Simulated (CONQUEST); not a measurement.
**NaCl under changes of volume**

One of the cells (21.813 Å³/atom); the others are scaled copies at fixed shape and fractional positions:

```
CELL_PARAMETERS angstrom
3.95140 0.00000 0.00000
0.00000 3.95140 0.00000
0.00000 0.00000 5.58813
ATOMIC_POSITIONS crystal
Cl 0.00000 0.00000 0.50000
Cl 0.50000 0.50000 0.00000
Na 0.00000 0.00000 0.00000
Na 0.50000 0.50000 0.50000
```

The cell is a database's computed one.

```yaml
Program: CONQUEST 1.3
Functional: PBEsol
Potentials_or_basis: PseudoDojo NC PBEsol, DZP, grid of 40 × 40 × 60 points
k_mesh: 7 × 7 × 5
Occupations: fermi-dirac, width 0.05 eV
Spin: no spin polarisation
```

```tsv
volume (Å³/atom)	energy over the lowest point (meV/atom)	pressure (GPa)	gap on the mesh (eV)
20.504	9.34	2.2	5.40
20.940	4.45	1.4	5.31
21.376	1.32	0.8	5.22
21.813	0.00	0.2	5.14
22.249	0.21	-0.3	5.06
22.685	?	?	?
23.121	4.44	-1.2	4.91
```

Task: What does the run at 22.685 Å³/atom give?

Result: Energy over the lowest point 1.74 meV/atom; pressure -0.8 GPa; gap on the mesh 4.99 eV.

Worked out: A Birch-Murnaghan fit of order 3 (a polynomial in V^(-2/3)) to the other rows has its minimum at 21.98 Å³/atom with B0 = V·E''(V) = 27 GPa and B' = 4.7. It gives 1.71 meV/atom at 22.685 Å³/atom, against the run's 1.74, and -dE/dV = -0.8 GPa, against -0.8. A straight line through the other rows of the gap, of slope -4.08 eV per unit of ln V, gives 4.98 eV, against the run's 4.99.

Energies are extrapolated to zero smearing.

Caveats: an odd mesh through Γ misses points on the zone boundary, where band edges often lie; the basis of atomic orbitals isn't converged, which shifts pressures, moduli and gaps; the run breaks the cell's symmetry a little (some runs).

Timing: 7 timed runs behind this (PBEsol equation of state) took 78 s to 1.7 min of wall time each (median 95 s), on one thread of Intel Xeon Platinum 8259CL (Skylake/Cascade Lake). Launch command: `OMP_NUM_THREADS=1 Conquest`. The hosts were shared with other jobs, which can slow a run.
